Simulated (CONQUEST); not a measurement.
Crystal: AlAs.

```xyz
4
Lattice="4.0028 0.0000 0.0000 0.0000 4.0028 0.0000 0.0000 0.0000 5.6608" Properties=species:S:1:pos:R:3 pbc="T T T"
As    0.0000    2.0014    1.4152
As    2.0014    0.0000    4.2456
Al    0.0000    0.0000    0.0000
Al    2.0014    2.0014    2.8304
```

| Quantity | Value |
| --- | --- |
| Program | CONQUEST 1.3 |
| Task | single point |
| Functional | PBE |
| Potentials or basis | PseudoDojo NC PBE, DZP, grid cutoff 120 Ha |
| k mesh | 7 × 7 × 5 |
| Occupations | fermi-dirac, width 0.05 eV |
| Spin | no spin polarisation |

On this cell: pressure 3.2 GPa; largest force zero by symmetry; band gap on the k mesh 1.40 eV.

The same run follows on a disturbed copy (atoms moved at random, drawn with an rms of 0.05 Å):

```
As Al
1.0
     4.00279    0.00000    0.00000
     0.00000    4.00279    0.00000
     0.00000    0.00000    5.66080
As Al
2 2
Direct
  0.48721 0.99773 0.74956
  0.98721 0.49773 0.24956
  0.49869 0.50445 0.49266
  0.99869 0.00445 0.99266
```

**Question.** What changes?

**Answer.** The energy moves by +10.9 meV/atom; pressure 3.3 GPa; largest force 0.682 eV/Å; band gap on the k mesh 1.22 eV.

Forces in eV/Å, atoms in the order of the input:
```
As   0.501  0.225 -0.402
As   0.501  0.225 -0.402
Al  -0.500 -0.233  0.400
Al  -0.500 -0.233  0.400
```

Caveats: the box holds several primitive cells, so bands are folded and the points are those of the box's own zone; an odd mesh through Γ misses points on the zone boundary, where band edges often lie; the basis of atomic orbitals isn't converged, which shifts pressures, moduli and gaps; the run breaks the cell's symmetry a little (some runs).

Cost: of two timed runs behind this (PBE single point), the shorter took 38 s of wall time and the longer 40 s, on one thread of Intel Xeon 6975P-C (Granite Rapids). Launch command: `Conquest`. The hosts were shared with other jobs.
